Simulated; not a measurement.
## KAgSe: the gap against volume

KAgSe, P4/nmm, a = 4.509 Å, c = 7.691 Å. The structure is a COD entry; whether it is the stable form wasn't checked. The program: r2SCAN, PAW, 500 eV, Γ-centred 6×6×4 mesh on 6 atoms, Gaussian smearing 0.02 eV; no spin polarisation. Shape and atoms are relaxed at each volume; x = ln(V/V0) with V0 = 26.057 Å³/atom. The gap is read at the mesh points alone.

| x | gap y (eV) |
| --- | --- |
| -0.0619 | ? |
| -0.0305 | 0.988 |
| 0.0000 | 0.940 |
| 0.0296 | 0.895 |
| 0.0583 | 0.855 |

Task: Fit a straight line to the other rows, give the volume deformation potential of the gap and its pressure coefficient, and predict the missing gap. B0 = 30.4 GPa.

Result: Means x = 0.01435, y = 0.91950; Σ(Δx)² = 0.004382, ΣΔxΔy = -0.006575; the slope is their ratio. y = 0.9410 − 1.501 x. The slope is the deformation potential a = dE_g/d ln V = -1.50 eV, and dE_g/dP = −a/B0 = 49.4 meV/GPa. At x = -0.0619 the fit asked for gives 1.034 eV. The run gave 1.039 eV, so the fit is 0.005 eV too low, a small miss on the scale of the series. The form still works here, 35 % of the fitted range beyond its end.

Spin-orbit coupling is left out; it would lift a valence top of Se p states by 0.1 to 0.15 eV. Semilocal functionals give gaps under the measured ones; changes of the gap mostly carry over better.

Cost: 5 runs of about 10 core-minutes in all, on Arm Neoverse V2 (shared hosts).